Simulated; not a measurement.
# CaGe2Pd2: band structure with r2SCAN

CaGe2Pd2:

```
CELL_PARAMETERS angstrom
-2.15458 2.15458 5.05605
2.15458 -2.15458 5.05605
2.15458 2.15458 -5.05605
ATOMIC_POSITIONS crystal
Pd 0.25000 0.75000 0.50000
Pd 0.75000 0.25000 0.50000
Ge 0.62379 0.62379 0.00000
Ge 0.37621 0.37621 0.00000
Ca 0.00000 0.00000 0.00000
```

The cell is a database's computed one.

```yaml
Program: an electronic-structure code
Task: band structure
Functional: r2SCAN
Potentials_or_basis: built-in PAW
Cutoff: "500 eV (not typed: the program's choice for these potentials)"
k_mesh: 9 × 9 × 9
Occupations: fermi-dirac, width 0.05 eV
Spin: no spin polarisation
Path: "[[\"G\", \"X\", \"Y\", \"S\", \"G\", \"Z\", \"S1\", \"N\", \"P\", \"Y1\", \"Z\"], [\"X\", \"P\"]]"
Points_for_each_segment_of_the_path: 14
```

```yaml
Pressure: -0.1 GPa
Largest_force: 0.005 eV/Å
Band_gap_on_the_k_mesh: none (metal or under the smearing width)
```

Forces on the atoms (eV/Å):
```
Pd   0.000  0.000  0.000
Pd   0.000  0.000  0.000
Ge   0.000  0.000  0.005
Ge   0.000  0.000 -0.005
Ca   0.000  0.000  0.000
```

Stress tensor (GPa, compression positive):
```
-0.29  0.00  0.00
 0.00 -0.29  0.00
 0.00  0.00  0.17
```

Levels at the corners of the path, in eV from the Fermi level:
```csv
point,band 33,band 34,band 35,band 36,band 37,band 38,band 39,band 40,band 41,band 42
Γ,-2.44,-2.06,-1.57,-0.66,-0.66,1.30,1.81,1.81,3.62,3.98
X,-2.86,-2.73,-2.71,-1.93,-0.97,-0.56,-0.41,3.12,4.47,4.68
Y,-3.22,-2.91,-2.75,-1.36,-0.96,-0.26,-0.04,3.16,4.52,4.73
S,-3.21,-3.13,-3.03,0.18,0.39,0.39,3.14,3.27,3.63,3.89
Γ,-2.44,-2.06,-1.57,-0.66,-0.66,1.30,1.81,1.81,3.62,3.98
Z,-2.44,-1.57,-1.16,-1.16,1.25,1.83,3.14,3.38,3.83,3.94
S1,-3.21,-3.13,-3.03,0.18,0.39,0.39,3.14,3.27,3.63,3.89
N,-3.33,-3.30,-2.66,-1.47,0.33,1.79,2.61,2.84,3.63,3.80
P,-2.73,-2.72,-2.62,-1.43,-1.43,-0.53,-0.53,2.60,4.52,4.92
Y1,-3.22,-2.91,-2.75,-1.36,-0.96,-0.26,-0.04,3.16,4.52,4.73
Z,-2.44,-1.57,-1.16,-1.16,1.25,1.83,3.14,3.38,3.83,3.94
X,-2.86,-2.73,-2.71,-1.93,-0.97,-0.56,-0.41,3.12,4.47,4.68
P,-2.73,-2.72,-2.62,-1.43,-1.43,-0.53,-0.53,2.60,4.52,4.92
```

Wall time 31 s on 2 threads of Intel(R) Xeon(R) Platinum 8259CL CPU @ 2.50GHz (Skylake/Cascade Lake), with other jobs on the host, peak memory 1 GiB.

Caveat: the PAW data sets come from PBE, with cores solved anew for the run's functional, which leaves a small shift of forces and pressure.
